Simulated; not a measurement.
Input and command of a calculation (plane waves; scalar-relativistic PAW potentials unless the input names others):

```yaml
crystal:
  lattice:
    - [0.0, 3.9299877446, 3.9299877446]
    - [3.9299877446, 0.0, 3.9299877446]
    - [3.9299877446, 3.9299877446, 0.0]
  atoms:
    - { symbol: Na, position: [0.5, 0.5, 0.5] }
    - { symbol: Na, position: [0.75, 0.75, 0.75] }
    - { symbol: Au, position: [0.125, 0.125, 0.125] }
    - { symbol: Au, position: [0.625, 0.125, 0.125] }
    - { symbol: Au, position: [0.125, 0.125, 0.625] }
    - { symbol: Au, position: [0.125, 0.625, 0.125] }
basis:
  ecutwfc: 420
kpoints:
  mp_grid: { grid: [8, 8, 8] }
hamiltonian:
  xc: pbe
scf:
  occupations: { method: gaussian, width: 0.1 }
  max_iter: 3
output:
  forces: true
  eigenvalues: true
  stress: true
```

```bash
dft run input.yaml --threads 1 --pin off --max-ram 2560MiB --backend cpu --events-out ev --progress --plain --runs-dir out
```

Abridged log:
```
Pseudopotentials: kind: paw
Pseudopotential: Na, paw, valence charge 9, recommended cutoff 420 eV (normal)
Pseudopotential: Au, paw, valence charge 19, recommended cutoff 420 eV (normal)
Functional definition: PBE
Crystal: 6 atoms, lattice volume = 121.396 Å³
Basis set: ecut = 420 eV, 2421 PW (Γ), exchange–correlation on 80×80×80 points (8 copies of the dense FFT grid, shifted against one another)
Bands: 57, of which v1, the nominal top of the filled ones, is band 47 counted from 1 (46 counted from 0)
Symmetry: 48 space group operations
Space group: Fd-3m (ITA 227), of the structure as read, at distance tolerance 5.0e-5 Å
k-points: 29 of 512
Initial density: superposition of atomic densities (neutral atoms: chi_scale 0, normalization atom), corrected by the library's trained network
Initial wavefunctions: pseudopotential atomic-orbital guess
Functional: x = pbe(κ = 0.804, μ = 0.21951497), c = pbe(β = 0.06672455)
SCF iter   1: F=—  HF=-55572.353804 eV  |F-HF|=—  |Δ(HF+E_count)|=         —  Δρ=1.47e-3  dr2=1.38e-3  ethr=1.77e-3  ⟨swp⟩=6.8  Hψ=14973  notcnv=0
SCF iter   2: F=—  HF=-55572.354819 eV  |F-HF|=—  |Δ(HF+E_count)|=   1.02e-3  Δρ=7.97e-4  dr2=6.90e-4  ethr=1.47e-6  ⟨swp⟩=4.2  Hψ=8652  notcnv=0
SCF iter   3: F=—  HF=-55572.354609 eV  |F-HF|=—  |Δ(HF+E_count)|=   2.11e-4  Δρ=2.41e-4  dr2=6.75e-5  ethr=7.34e-7  ⟨swp⟩=3.8  Hψ=8426  notcnv=0
```

**Question.** What should be changed?

**Answer.** The fault is too few SCF iterations (scf.max_iter: not typed → 3, the first being the value of the sound run). Setting it back cures it. The log, from which this was withheld above, says: «Error: did not converge after 3 iterations: dr2 = 6.75e-5 (threshold 1.00e-7), under the density mixer `msr1`, which `scf.mixing.algorithm: auto` chose by the deck's other keys (type `scf.mixing.algorithm: msr1` to keep it); raise `scf.max_iter`, which need not help a stalled SCF, or adjust the mixing (`scf.mixing`) or, under a smearing, its width (`scf.occupations.width` …» The run stopped without converging. A reference run from the same start on usual settings converged with pressure 2.42 GPa, largest force 0.000 eV/Å, no gap on the mesh.

Time: 9.1 s on 1 thread of Arm Neoverse V2 (shared host), peak memory 0.41 GiB.